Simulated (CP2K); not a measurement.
Runs of CP2K 2026.2 on GeSe. The structure is orthorhombic, space group Pnma (No. 62). The conventional cell has a = 10.790 Å, b = 3.820 Å, c = 4.380 Å, α = 90.00°, β = 90.00°, γ = 90.00°. Se (site symmetry m) is surrounded by 3 Ge at 2.54 to 2.58 Å. Ge (site symmetry m) is surrounded by 3 Se at 2.54 to 2.58 Å. 

```csv
level,gap on the mesh (eV),pressure (GPa),largest force (eV/Å)
BLYP,0.87,8.5,(a)
PBEsol,0.64,(d),0.35
RPBE,0.77,5.1,(b)
HLE16,1.11,-6.1,1.11
LDA,0.62,(c),0.39
SCAN,0.92,4.2,0.23
```

Alike in all rows: task atomic charges; potentials or basis POTENTIAL_UZH Se GTH-PBE-q6, Ge GTH-PBE-q4; DZVP-MOLOPT-PBE-GTH basis; no spin polarisation; cell as given; k mesh 2 × 5 × 5; smearing fermi-dirac 0.05 eV.

Fill in the values left out.

(a) 0.28; (b) 0.25; (c) 2.2; (d) 2.4.

Caveats: the potentials were made for another functional, which shifts forces and pressure; an odd mesh through Γ misses points on the zone boundary, where band edges often lie; the basis of atomic orbitals isn't converged, which shifts pressures, moduli and gaps; the potentials were made for a functional far from this one (some runs).

A k mesh can miss the band edges, and the runs leave out spin-orbit coupling on Ge, Se.

Runs at the PBE level aren't shown here.

Timing: 6 timed runs behind this (inputs of 8 atoms) needed 20 to 67 s of wall time each (median 24 s), on one thread of Arm Neoverse V2. Launch command: `OMP_NUM_THREADS=1 cp2k.psmp -i gese_charges.inp -o gese_charges.out`. The hosts were shared, so the times are rough.
